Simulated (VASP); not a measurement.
# GaSe2 in VASP: notebook

Runs on GaSe2. Level: PBE. Tasks: single point.

Everything below comes from runs of VASP 6.6.1. Logs are shortened: lines on timing, memory, paths and dates and some standing lists are left out, and cuts for length are marked.

## Step 1: The slab as given

The cell holds a slab with vacuum, 6 atoms: a = 3.857 Å, b = 5.623 Å, c = 27.834 Å, α = 90.00°, β = 90.00°, γ = 90.00°.

## Step 2: Single point, PBE

INCAR reads:

```
SYSTEM = GaSe2
PREC = Accurate
ENCUT = 750
EDIFF = 1E-8
ISMEAR = 1
SIGMA = 0.1
LREAL = .FALSE.
LASPH = .TRUE.
NELM = 120
ALGO = Normal
ISIF = 2
LWAVE = .FALSE.
LCHARG = .FALSE.
LDIPOL = .TRUE.
IDIPOL = 3
DIPOL = 0.5 0.5 0.500
GGA = PE
NBANDS = 39
LVHAR = .TRUE.
LVACPOTAV = .TRUE.
```

KPOINTS reads:

```
regular mesh
0
G
  17 12 1
  0 0 0
```

POSCAR reads:

```
GaSe2
1.0
    3.8574564400      0.0000000000      0.0000000000
    0.0000000000      5.6234556600      0.0000000000
    0.0000000000      0.0000000000     27.8337154600
Se Ga
4 2
Direct
    0.9999999950      0.2591136050      0.3952041533
    0.5000000000      0.7364251100      0.4627803685
    0.0000000000      0.2364251100      0.5372196322
    0.4999999950      0.7591136050      0.6047958432
    0.0000000050      0.0090180850      0.4623152196
    0.5000000000      0.5090180800      0.5376847832
```

Potentials or basis: VASP PAW PBE potentials, release 64 (Se, Ga_d).

Launch:

```
> cat potpaw_PBE.64/Se/POTCAR potpaw_PBE.64/Ga_d/POTCAR > POTCAR
> mpirun -np 1 vasp_std > vasp.out
```

OUTCAR:

```text
SYSTEM = GaSe2
   PREC = Accurate
   ENCUT = 750
   EDIFF = 1E-8
   ISMEAR = 1
   LREAL = .FALSE.
   LASPH = .TRUE.
   NELM = 120
   ISIF = 2
   GGA = PE

 ion  position               nearest neighbor table
   1  1.000  0.259  0.395-   5 2.34
   2  0.500  0.736  0.463-   6 2.45   5 2.46   5 2.46
   3  0.000  0.236  0.537-   5 2.45   6 2.46   6 2.46
   4  0.500  0.759  0.605-   6 2.34
   5  0.000  0.009  0.462-   1 2.34   3 2.45   2 2.46   2 2.46
   6  0.500  0.509  0.538-   4 2.34   2 2.45   3 2.46   3 2.46

  LATTYP: Found a simple orthorhombic cell.
 ALAT       =     3.8574564400
 B/A-ratio  =     1.4578144297
 C/A-ratio  =     7.2155618328

  Lattice vectors:

 A1 = (   3.8574564400,   0.0000000000,   0.0000000000)
 A2 = (   0.0000000000,   5.6234556600,   0.0000000000)
 A3 = (   0.0000000000,   0.0000000000,  27.8337154600)

Analysis of symmetry for initial positions (statically):
=====================================================================
 Subroutine PRICEL returns:
 Original cell was already a primitive cell.

 Routine SETGRP: Setting up the symmetry group for a
 simple orthorhombic supercell.

 Subroutine GETGRP returns: Found  4 space group operations
 (whereof  2 operations were pure point group operations)
 out of a pool of  8 trial point group operations.

The static configuration has the point symmetry C_1h.
 The point group associated with its full space group is C_2v.

Analysis of symmetry for dynamics (positions and initial velocities):
=====================================================================
 Subroutine PRICEL returns:
 Original cell was already a primitive cell.

 Routine SETGRP: Setting up the symmetry group for a
 simple orthorhombic supercell.

 Subroutine GETGRP returns: Found  4 space group operations
 (whereof  2 operations were pure point group operations)
 out of a pool of  8 trial point group operations.

The dynamic configuration has the point symmetry C_1h.
 The point group associated with its full space group is C_2v.

 Subroutine INISYM returns: Found  4 space group operations
 (whereof  2 operations are pure point group operations),
 and found     1 'primitive' translations

----------------------------------------------------------------------------------------

                                     Primitive cell

  volume of cell :     603.7755

  direct lattice vectors                    reciprocal lattice vectors
     3.857456440  0.000000000  0.000000000     0.259238183  0.000000000  0.000000000
     0.000000000  5.623455660  0.000000000     0.000000000  0.177826600  0.000000000
     0.000000000  0.000000000 27.833715460     0.000000000  0.000000000  0.035927650

  length of vectors
     3.857456440  5.623455660 27.833715460     0.259238183  0.177826600  0.035927650

  position of ions in fractional coordinates (direct lattice)
     0.999999995  0.259113605  0.395204153
     0.500000000  0.736425110  0.462780368
     0.000000000  0.236425110  0.537219632
     0.499999995  0.759113605  0.604795843
     0.000000005  0.009018085  0.462315220
     0.500000000  0.509018080  0.537684783

  ion indices of the primitive-cell ions
   primitive index   ion index
                 1           1
                 2           2
                 3           3
                 4           4
                 5           5
                 6           6

----------------------------------------------------------------------------------------

 KPOINTS: regular mesh

Automatic generation of k-mesh.
 Grid dimensions read from file:
 generate k-points for:   17   12    1

 Generating k-lattice:

  Cartesian coordinates                     Fractional coordinates (reciprocal lattice)
     0.015249305  0.000000000  0.000000000     0.058823529  0.000000000  0.000000000
     0.000000000  0.014818883  0.000000000     0.000000000  0.083333333  0.000000000
     0.000000000  0.000000000  0.035927650     0.000000000  0.000000000  1.000000000

  Length of vectors
     0.015249305  0.014818883  0.035927650

  Shift w.r.t. Gamma in fractional coordinates (k-lattice)
     0.000000000  0.000000000  0.000000000

 Subroutine IBZKPT returns following result:
 ===========================================

 Found     63 irreducible k-points:

 Following reciprocal coordinates:
            Coordinates               Weight
  0.000000  0.000000  0.000000      1.000000
  0.058824  0.000000  0.000000      2.000000
  0.117647  0.000000  0.000000      2.000000
  0.176471  0.000000  0.000000      2.000000
  0.235294  0.000000  0.000000      2.000000
  0.294118  0.000000  0.000000      2.000000
[... 16 lines left out ...]
  0.235294  0.166667  0.000000      4.000000
  0.294118  0.166667  0.000000      4.000000
 [... further k-points ...]
   k-points           NKPTS =     63   k-points in BZ     NKDIM =     63   number of bands    NBANDS=     39
   number of dos      NEDOS =    301   number of ions     NIONS =      6
   total plane-waves  NPLWV = 450000
   dimension x,y,z NGX =    36 NGY =   50 NGZ =  250
   dimension x,y,z NGXF=    72 NGYF=  100 NGZF=  500
   ions per type =               4   2
   NGX,Y,Z   is equivalent  to a cutoff of  15.52, 14.78, 14.93 a.u.
   NGXF,Y,Z  is equivalent  to a cutoff of  31.03, 29.56, 29.86 a.u.
 SYSTEM =  GaSe2
   PREC   = accura    normal or accurate (medium, high low for compatibility)
   ISTART =      0    job   : 0-new  1-cont  2-samecut
   ICHARG =      2    charge: 1-file 2-atom 10-const
   ISPIN  =      1    spin polarized calculation?
   LNONCOLLINEAR =      F non collinear calculations
   LSORBIT =      F    spin-orbit coupling
   LASPH  =      T    aspherical Exc in radial PAW
   ENCUT  =  750.0 eV  55.12 Ry    7.42 a.u.   8.61 12.56 62.15*2*pi/ulx,y,z
   NELM   =    120;   NELMIN=  2; NELMDL= -5     # of ELM steps
   EDIFF  = 0.1E-07   stopping-criterion for ELM
   LREAL  =      F    real-space projection
   EDIFFG = 0.1E-06   stopping-criterion for IOM
   NSW    =      0    number of steps for IOM
   IBRION =     -1    ionic relax: 0-MD 1-quasi-New 2-CG
   NFREE  =      0    steps in history (QN), initial steepest desc. (CG)
   ISIF   =      2    stress and relaxation
   ISYM   =      2    0-nonsym 1-usesym 2-fastsym
   POTIM  = 0.5000    time-step for ionic-motion
   TEBEG  =    0.0;   TEEND  =   0.0 temperature during run
   PSTRESS=    0.0 pullay stress
   NELECT =      50.0000    total number of electrons
   NUPDOWN=      -1.0000    fix difference up-down
   EMIN   =  10.00;   EMAX   =-10.00  energy-range for DOS
   EFERMI =   0.00;   METHOD = LEGACY
   ISMEAR =     1;   SIGMA  =   0.10  broadening in eV -4-tet -1-fermi 0-gaus
   EFERMI_NEDOS =   21; number of points for ismear=-14 and -15
   IALGO  =     38    algorithm
   IMIX   =      4    mixing-type and parameters
     AMIX     =   0.40;   BMIX     =  1.00
     AMIX_MAG =   1.60;   BMIX_MAG =  1.00
  volume/ion in A,a.u.               =     100.63       679.08
  Fermi-wavevector in a.u.,A,eV,Ry     =   0.713575  1.348461  6.927942  0.509189
  Thomas-Fermi vector in A             =   1.801249
   LORBIT       =      0    0 simple, 1 ext, 2 COOP (PROOUT), +10 PAW based schemes
   GGA     = PE    functional components
   LHFCALC =     F    Hartree Fock is set to
   AEXX    =    0.0000 exact exchange contribution
   IVDW    =     0    specifies the selected vdW correction
   LEPSILON=     F    determine dielectric tensor
   LRPA    =     F    only Hartree local field effects (RPA)
 non-spin polarized calculation
 Methfessel and Paxton  Order N= 1 SIGMA  =   0.10
  energy-cutoff  :      750.00
  volume of cell :      603.78
 maximum number of plane-waves:     28257
 NGX is ok and might be reduce to    36
   NGX = 17   NGY = 25   NGZ =125

 number of electron      50.0000008 magnetization

 dipolmoment           0.000000      0.000000      0.000002 electrons x Angstroem

 Free energy of the ion-electron system (eV)
  ---------------------------------------------------
  ext. energy  EPLUGINS =         0.00000000
  ---------------------------------------------------
  free energy    TOTEN  =       -20.66270611 eV

  energy without entropy =      -20.65277480  energy(sigma->0) =      -20.65939567

 E-fermi :  -4.1083     XC(G=0):  -2.8171

 val. band max:       -4.1141672182   @ k =   0.2353   0.1667   0.0000
 cond. band min:      -4.1024184273   @ k =   0.2353   0.2500   0.0000
 fundamental gap:      0.0117487909
 Fermi energy:        -4.1082667578

 k-point     1 :       0.0000    0.0000    0.0000
  band No.  band energies     occupation
      1     -18.8110      2.00000
      2     -18.6964      2.00000
      3     -18.6620      2.00000
      4     -18.6134      2.00000
      5     -18.6067      2.00000
      6     -18.5886      2.00000
[... 29 lines left out ...]
     36       2.6301      0.00000
     37       2.7644      0.00000

 k-point     2 :       0.0588    0.0000    0.0000
  band No.  band energies     occupation
      1     -18.8114      2.00000
      2     -18.6991      2.00000
      3     -18.6615      2.00000
      4     -18.6173      2.00000
      5     -18.6050      2.00000
      6     -18.5889      2.00000
[... 29 lines left out ...]
     36       2.7556      0.00000
     37       2.8254      0.00000

 k-point     3 :       0.1176    0.0000    0.0000
  band No.  band energies     occupation
      1     -18.8126      2.00000
      2     -18.7076      2.00000
      3     -18.6601      2.00000
      4     -18.6240      2.00000
      5     -18.6024      2.00000
      6     -18.5896      2.00000
[... 29 lines left out ...]
     36       2.6868      0.00000
     37       2.9920      0.00000
[... 761 lines left out ...]
 k-point    23 :       0.2353    0.1667    0.0000
  band No.  band energies     occupation
      1     -18.8127      2.00000
      2     -18.7476      2.00000
      3     -18.6539      2.00000
      4     -18.6343      2.00000
      5     -18.5994      2.00000
      6     -18.5923      2.00000
[... 29 lines left out ...]
     36       2.8829      0.00000
     37       3.2267      0.00000

 k-point    24 :       0.2941    0.1667    0.0000
  band No.  band energies     occupation
      1     -18.8159      2.00000
      2     -18.7664      2.00000
      3     -18.6506      2.00000
      4     -18.6356      2.00000
      5     -18.5959      2.00000
      6     -18.5917      2.00000
[... 29 lines left out ...]
     36       3.1973      0.00000
     37       3.4123      0.00000

 [... further k-points ...]

 [bands above 37 left out]

------------------------ aborting loop because EDIFF is reached ----------------------------------------

 vacuum level on the upper side and lower side of the slab       (xc-potential included)        -0.074        -0.074

  FORCE on cell =-STRESS in cart. coord.  units (eV):
  Direction    XX          YY          ZZ          XY          YZ          ZX
  --------------------------------------------------------------------------------------
  -------------------------------------------------------------------------------------
  Total       -3.5475107      0.2745552      2.1519662      0.0000000      0.0000000      0.0000000
  in kB       -9.4136665      0.7285591      5.7104526      0.0000000      0.0000000      0.0000000
  external PRESSURE =      -0.9915516 kB  Pullay stress =       0.0000000 kB

 VOLUME and BASIS-vectors are now :
 -----------------------------------------------------------------------------
  energy-cutoff  :      750.00
  volume of cell :      603.78
      direct lattice vectors                 reciprocal lattice vectors
     3.857456440  0.000000000  0.000000000     0.259238183  0.000000000  0.000000000
     0.000000000  5.623455660  0.000000000     0.000000000  0.177826600  0.000000000
     0.000000000  0.000000000 27.833715460     0.000000000  0.000000000  0.035927650

 POSITION                                       TOTAL-FORCE (eV/Angst)
 -----------------------------------------------------------------------------------
      3.85746      1.45711     11.00000         0.000000      0.040039     -0.084341
      1.92873      4.14125     12.88090         0.000000     -0.186805     -0.611773
      0.00000      1.32953     14.95282         0.000000     -0.186805      0.611773
      1.92873      4.26884     16.83372         0.000000      0.040039      0.084341
      0.00000      0.05071     12.86795         0.000000      0.146766     -0.188329
      1.92873      2.86244     14.96577         0.000000      0.146766      0.188329
 -----------------------------------------------------------------------------------
    total drift:                                0.000015      0.000882      0.000144

  FREE ENERGIE OF THE ION-ELECTRON SYSTEM (eV)
  ---------------------------------------------------
  free  energy   TOTEN  =       -20.6627061111 eV

  energy  without entropy=      -20.6527748014  energy(sigma->0) =      -20.65939567

 vacuum level on the upper side and lower side of the slab         2.158         2.158
```

Run time: 52 min. Hardware: 1 thread of Intel Xeon 6975P-C (Granite Rapids), shared host; peak memory 2.3 GiB.

Results:

| Item | Value |
| --- | --- |
| Free energy | -20.6627 eV |
| Largest force | 0.640 eV/Å |
| Band gap on the k mesh | none (metal or under the smearing width) |
| Work function of the upper face | 6.27 eV |
| Work function of the lower face | 6.27 eV |

Forces on the atoms (eV/Å):
```
Se   0.000  0.040 -0.084
Se   0.000 -0.187 -0.612
Se   0.000 -0.187  0.612
Se   0.000  0.040  0.084
Ga   0.000  0.147 -0.188
Ga   0.000  0.147  0.188
```

Levels at points of the mesh, in eV from the Fermi level:
| k point | band 23 | band 24 | band 25 | band 26 | band 27 | band 28 |
| --- | --- | --- | --- | --- | --- | --- |
| (0.00, 0.00, 0.00) | -0.19 | -0.05 | 0.55 | 0.62 | 1.99 | 2.69 |
| (0.00, 0.50, 0.00) | -0.22 | -0.22 | 0.46 | 0.46 | 2.43 | 2.43 |

## Step 3: Single point, PBE

This run uses another cell than the first one, of 64.48 Å³/atom, 0.641 times its volume.

Edit INCAR of step 2 so:

```diff
@@ -2,4 +2,4 @@
 PREC = Accurate
-ENCUT = 750
-EDIFF = 1E-8
+ENCUT = 300
+EDIFF = 1E-7
 ISMEAR = 1
```

KPOINTS reads:

```
regular mesh
0
G
  6 4 1
  0 0 0
```

POSCAR reads:

```
GaSe2
1.0
    3.8574564400      0.0000000000      0.0000000000
    0.0000000000      5.6234556600      0.0000000000
    0.0000000000      0.0000000000     17.8337154600
Se Ga
4 2
Direct
    0.9999999950      0.2591136050      0.3364413863
    0.5000000000      0.7364251100      0.4419099943
    0.0000000000      0.2364251100      0.5580900068
    0.4999999950      0.7591136050      0.6635586083
    0.0000000050      0.0090180850      0.4411840198
    0.5000000000      0.5090180800      0.5588159846
```

Potentials or basis: VASP PAW PBE potentials, release 64 (Se, Ga_d).

Launch:

```
> cat potpaw_PBE.64/Se/POTCAR potpaw_PBE.64/Ga_d/POTCAR > POTCAR
> mpirun -np 1 vasp_std > vasp.out
```

Run time: 56 s. Hardware: 1 thread of Intel Xeon 6975P-C (Granite Rapids), shared host; peak memory 0.28 GiB.

The run converged, but some of its settings lie outside the range that counts as converged, so its numbers aren't taken as properties of the slab.

What came out:

```yaml
Free_energy: -20.6336 eV
Largest_force: 0.682 eV/Å
Band_gap_on_the_k_mesh: none (metal or under the smearing width)
Work_function_of_the_upper_face: 6.26 eV
Work_function_of_the_lower_face: 6.26 eV
```

Caveat: the cutoff is under 1.25 times the usual one of these potentials, so pressure, stress and relaxed cells hold a basis-set (Pulay) error.

## Step 4: Single point, PBE

This run uses another cell than the first one, of 35.55 Å³/atom, 0.353 times its volume.

Edit INCAR of step 3 so:

```diff
@@ -2,3 +2,3 @@
 PREC = Accurate
-ENCUT = 300
+ENCUT = 400
 EDIFF = 1E-7
```

KPOINTS reads:

```
regular mesh
0
G
  11 7 1
  0 0 0
```

POSCAR reads:

```
GaSe2
1.0
    3.8574564400      0.0000000000      0.0000000000
    0.0000000000      5.6234556600      0.0000000000
    0.0000000000      0.0000000000      9.8337154600
Se Ga
4 2
Direct
    0.9999999950      0.2591136050      0.2033819221
    0.5000000000      0.7364251100      0.3946521651
    0.0000000000      0.2364251100      0.6053478368
    0.4999999950      0.7591136050      0.7966180680
    0.0000000050      0.0090180850      0.3933355902
    0.5000000000      0.5090180800      0.6066644177
```

Launch:

```
> cat potpaw_PBE.64/Se/POTCAR potpaw_PBE.64/Ga_d/POTCAR > POTCAR
> mpirun -np 1 vasp_std > vasp.out
```

Wall time 66 s (1 thread of Intel Xeon 6975P-C (Granite Rapids), shared host); peak memory 0.31 GiB.

These settings aren't checked as converged: the numbers below hold their error.

What came out:

* Free energy: -20.6363 eV
* Largest force: 0.617 eV/Å
* Band gap on the k mesh: none (metal or under the smearing width)
